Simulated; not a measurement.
## How much do the gradients of WO3 with Ta replacing W depend on the method?

Cell: a supercell of WO3 (space group P2_1/c) built from a Materials Project structure (computed, not necessarily an observed phase), with the ions relaxed around the defect (PBE).

```xyz
32
Lattice="-0.2017 5.2073 7.6905 5.1042 0.0000 7.6905 5.3058 5.2073 0.0000" Properties=species:S:1:pos:R:3 pbc="T T T"
Ta    3.8124    1.2976    5.4962
W     3.8109    6.6402    5.5384
W     1.2639    3.9606    6.0362
W     6.4061    3.9724    6.0339
W     6.4050    3.8194    9.8649
W     6.3939    9.0223    9.8660
W     3.7052    6.3907    9.3862
W     9.0190    6.4295    9.3770
O     2.1631    5.4033    9.2931
O     7.4824    5.4222    9.3468
O     6.4140    3.5216    7.7535
O     6.4573    8.7252    7.7546
O     2.7618    5.0069    6.0708
O     7.9986    4.9473    6.0126
O     5.3487    5.4565    6.0876
O     5.1880    5.3859   13.7222
O     6.3458    4.2998   11.5664
O     6.5260    4.3021    3.8744
O     5.0646    5.0088    1.6544
O     4.8763    4.9927    9.2944
O     2.2337    2.4203    5.4699
O     7.3716    7.5983   13.1948
O     4.9866    2.8514    5.4717
O     4.9523    8.0473    5.5005
O     5.2396    2.4047    9.9117
O     5.2489    7.6120    9.8737
O     2.8248    2.8174    2.1828
O     7.9358    8.0209    9.9160
O     3.7716    1.6846    7.6736
O     3.7697    6.8974    7.6635
O     3.6748    6.1245   11.3866
O     3.8811    6.1507    3.8231
```

Atom numbers follow the list; atoms alike are taken as one site, whose name carries the number of the first.

First run. All values are calculated (DFT, PBE, plane waves and PAW, scalar-relativistic, 420 eV cutoff, Γ-centred 3×3×3 k-points, Fermi–Dirac smearing 0.01 eV, cell charge -1), not measured.

```
site  atom  V_zz (10²¹ V/m²)     η
  Ta     1             13.13  0.19
  W2     2             15.21  0.39
  W3     3             -27.5  0.74
  W4     4             -26.4  0.82
  W5     5             11.36  0.29
  W6     6             12.17  0.51
  W7     7            -14.15  0.73
  W8     8             12.14  0.35
 O16    16              3.19  0.30
 O18    18              2.65  0.34
 O21    21              3.78  0.26
 O23    23              3.65  0.37
 O29    29              1.86  0.27
 O31    31              2.72  0.06
```

Second run. The same atoms and settings, except that the functional is r2SCAN and the cutoff is 500 eV.

**Question.** Given the first result, estimate the second.

**Answer.** 

| site | atom | V_zz | η | change of V_zz |
| --- | --- | --- | --- | --- |
| Ta | 1 | 13.77 | 0.18 | +0.64 |
| W2 | 2 | 15.47 | 0.39 | +0.26 |
| W3 | 3 | -28.2 | 0.75 | -0.66 |
| W4 | 4 | -27.0 | 0.82 | -0.64 |
| W5 | 5 | 11.64 | 0.29 | +0.28 |
| W6 | 6 | 12.40 | 0.52 | +0.23 |
| W7 | 7 | -14.12 | 0.72 | +0.03 |
| W8 | 8 | 12.60 | 0.35 | +0.46 |
| O16 | 16 | 3.41 | 0.25 | +0.22 |
| O18 | 18 | 2.71 | 0.33 | +0.06 |
| O21 | 21 | 4.01 | 0.23 | +0.23 |
| O23 | 23 | 3.88 | 0.33 | +0.23 |
| O29 | 29 | 1.90 | 0.22 | +0.04 |
| O31 | 31 | 2.91 | 0.04 | +0.19 |

The largest change of V_zz is on W3, from -27.5 to -28.2. In per cent, |V_zz| changes by +5 on Ta, 0 to +4 on W, +2 to +7 on O (all sites that start above 0.5). The table leaves out 18 of the 32 sites, with |V_zz| up to 4.67; their tensors move by 0.25 at most along any direction. The statements above cover all sites.

The defect repeats with the cell of 32 atoms, so it feels its images: sites between two images don't show the values beside a lone defect, and zeros or small values of η there can come from the images' arrangement. O and W carry a gradient in the pure host already, so the values there aren't the defect's effect alone. A uniform background compensates the cell's charge. Without spin–orbit coupling the gradients at and beside Ta and W can be off by some per cent, at some sites by more. With these PAW files V_zz is typically within 2 to 3 % of all-electron values, but misses above 10 % occur on Ta.

Cost: of two timed runs behind this (inputs of 32 atoms), the shorter needed 12 min of wall time and the longer 30 min, on one thread of Arm Neoverse N1. Launch command: `dft run input.yaml --threads 1 --pin off --max-ram 3072MiB --backend cpu --events-out ev --progress --plain --runs-dir out`. The machines were shared with other jobs. The program was a development build.
